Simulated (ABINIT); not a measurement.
Crystal: PbI2.

```
Pb I
1.0
     4.55500    0.00000    0.00000
    -2.27750    3.94475    0.00000
     0.00000    0.00000    6.97700
Pb I
1 2
Direct
  0.00000 0.00000 0.00000
  0.66667 0.33333 0.73500
  0.33333 0.66667 0.26500
```

Base run:

| Quantity | Value |
| --- | --- |
| Program | ABINIT 10.8.3 (patched build) |
| Functional | r2SCAN |
| Potentials or basis | JTH PAW PBE v2.0 |
| Cutoff | 707 eV |
| k mesh | 7 × 7 × 4 |
| Occupations | fermi-dirac, width 0.05 eV |
| Spin | no spin polarisation |

Its results: band gap on the k mesh 2.62 eV, direct.

The run is repeated on the same cell with these changes: functional from r2SCAN to TB-mBJ; potentials or basis from JTH PAW PBE v2.0 to JTH PAW LDA v2.0. What comes out?

Band gap on the k mesh 2.95 eV, direct.

Caveats: spin-orbit coupling is left out, which as a rule narrows the gap of such compounds by several tenths of an eV; the constant c of TB-mBJ comes from the pseudo density here, which moves gaps by up to 0.3 eV between sets of potentials (some runs).

Wall-clock times with 3 atoms in the input: r2SCAN band structure, 4.2 min; TB-mBJ band structure, 6.8 min. They ran on 4 MPI ranks of Arm Neoverse V2. Launch command: `mpirun --bind-to none -np 4 abinit run.abi > log 2>&1`. The times give a sense of scale, and aren't a controlled comparison. The hosts were shared, so the times are rough.
